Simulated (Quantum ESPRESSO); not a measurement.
Crystal: InP.

```xyz
4
Lattice="4.1681 0.0000 0.0000 -2.0841 3.6097 0.0000 0.0000 0.0000 6.8400" Properties=species:S:1:pos:R:3 pbc="T T T"
In    0.0000    2.4065    0.0013
In    2.0841    1.2032    3.4213
P     0.0000    2.4065    2.5637
P     2.0841    1.2032    5.9837
```

Measurements of this composition are mostly on another form, of space group No. 216.

Base run:

| Property | Result |
| --- | --- |
| Program | Quantum ESPRESSO 7.5 |
| Functional | PBEsol |
| Potentials or basis | PseudoDojo 0.4.1 SR PBEsol standard |
| Cutoff | 952 eV |
| Density cutoff | 3810 eV |
| k mesh | 6 × 6 × 4 |
| Occupations | fermi-dirac, width 0.05 eV |
| Spin | no spin polarisation |

Its results: band gap on the k mesh 0.55 eV, direct; pressure -0.8 GPa.

The run is repeated on the same cell with these changes: k mesh from 6 × 6 × 4 to 2 × 2 × 2. What comes out?

Band gap on the k mesh 0.48 eV, direct; pressure 1.3 GPa.

Caveats: some runs use coarse meshes; spin-orbit coupling is left out, which moves the levels of the heavy elements; the gap is small at this level, which inflates the dielectric constant (some runs); on a mesh that holds Γ this program's dielectric tensor can be off by some percent beyond the error of the mesh (some runs); the gap on the mesh is small and may close between mesh points, in which case fixed occupations spoil the response (some runs).

Timing: of two timed runs behind this (inputs of 4 atoms), the shorter took 6 min of wall time and the longer 27 min, on one thread of AMD EPYC 7571. The hosts were shared with other jobs.
